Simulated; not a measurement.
# SnS: the cost of one run

Computed with an electronic-structure code (DFT PBEsol, scalar-relativistic, plane waves, PAW, unless a step's input says otherwise).

The COD cell was measured well above room temperature, so it is larger than a cold one.

## 1. The structure to begin with

It takes space group Cmcm (No. 63, orthorhombic). Conventional cell: a = 4.148 Å, b = 11.480 Å, c = 4.177 Å, α = 90.00°, β = 90.00°, γ = 90.00°. Sn (site symmetry m2m) is surrounded by 5 S at 2.63 to 2.96 Å. Around S (site symmetry m2m) lie 5 Sn at 2.63 to 2.96 Å.

As a file:

```
Sn S
1.0
     2.07400   -5.74000    0.00000
     2.07400    5.74000    0.00000
     0.00000    0.00000    4.17700
Sn S
2 2
Direct
  0.88000 0.12000 0.25000
  0.12000 0.88000 0.75000
  0.65100 0.34900 0.25000
  0.34900 0.65100 0.75000
```

The cell is taken as given, not relaxed at this level.

## 2. Zero of energy

Reference values: F = -13671.1283 eV; pressure -4.31 GPa; largest force 0.488 eV/Å; gap on the mesh 0.69 eV. It was computed beforehand with the settings of the runs below.

## 3. The scan: a two-dimensional strain map

The cell is strained by p along both x and y and by q along z, with fractional coordinates fixed.

## 4. At p = -0.030, q = -0.030

input.yaml reads:

```yaml
crystal:
  lattice:
    - [2.01178, -5.5678, 0.0]
    - [2.01178, 5.5678, 0.0]
    - [0.0, 0.0, 4.05169]
  atoms:
    - { symbol: Sn, position: [0.88, 0.12, 0.25] }
    - { symbol: Sn, position: [0.12, 0.88, 0.75] }
    - { symbol: S, position: [0.651, 0.349, 0.25] }
    - { symbol: S, position: [0.349, 0.651, 0.75] }
basis:
  ecutwfc: 420
kpoints:
  mp_grid: { grid: [8, 8, 8] }
hamiltonian:
  xc: pbesol
scf:
  occupations: { method: gaussian, width: 0.05 }
output:
  forces: true
  stress: true
  eigenvalues: true
```

On the command line:

```bash
$ dft run input.yaml --threads 1 --pin off --max-ram 2560MiB --backend cpu --events-out ev --progress --plain --runs-dir out
```

What time and memory should one allow on 1 thread of Intel Xeon at 2.50GHz (Skylake/Cascade Lake), shared host?

About 24 s, with a peak of 0.49 GiB.
